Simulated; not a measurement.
## How far is this CdO2 from the hull?

The calculation used DFT PBE, scalar-relativistic, plane waves, PAW. All cells share a 420 eV cutoff and Γ-centred k meshes spaced at most about 0.3 Å⁻¹ (about 0.25 or finer for metals, 2π included). No spin polarisation.

The zero of energy is the elements' standard structures at the same level (O₂ as a molecule); no fitted shifts are applied.

All energies are static (0 K, no zero-point motion).

The competitors are the elements and 2 reference phases of this chemical system (from databases or known types: CdO, CdO2), relaxed at the same level; other known phases may be missing.

The candidate was reached from: a cell proposed by chemical analogy.

```yaml
crystal:
  lattice:
    - [5.38930, 0.00000, 0.00000]
    - [0.00000, 5.38930, 0.00000]
    - [0.00000, 0.00000, 5.38930]
  atoms:
    - { symbol: Cd, position: [0.50000, 0.00000, 0.00000] }
    - { symbol: Cd, position: [0.00000, 0.00000, 0.50000] }
    - { symbol: Cd, position: [0.00000, 0.50000, 0.00000] }
    - { symbol: Cd, position: [0.50000, 0.50000, 0.50000] }
    - { symbol: O, position: [0.08019, 0.41981, 0.58019] }
    - { symbol: O, position: [0.41981, 0.58019, 0.08019] }
    - { symbol: O, position: [0.58019, 0.08019, 0.41981] }
    - { symbol: O, position: [0.91981, 0.91981, 0.91981] }
    - { symbol: O, position: [0.08019, 0.08019, 0.08019] }
    - { symbol: O, position: [0.41981, 0.91981, 0.58019] }
    - { symbol: O, position: [0.58019, 0.41981, 0.91981] }
    - { symbol: O, position: [0.91981, 0.58019, 0.41981] }
```

Question: Is it stable, and against what?

Answer: Not stable. Its formation energy is -0.519 eV/atom. The lowest competing mixture at this composition is this:

```
 phase      space group         source  share of atoms  ΔE_f (eV/atom)
O₂ gas                -        element          0.3333           0.000
   CdO  Fm-3m (No. 225)  textbook type          0.6667          -1.010
```

The mixture lies at -0.673 eV/atom, and the candidate lies 154 meV/atom above it. The same end was reached from a Materials Project cell. At finite temperature the entropy of the gas favours decomposition further. It has the pyrite type. It holds O–O pairs (shortest 1.50 Å, as in peroxide).
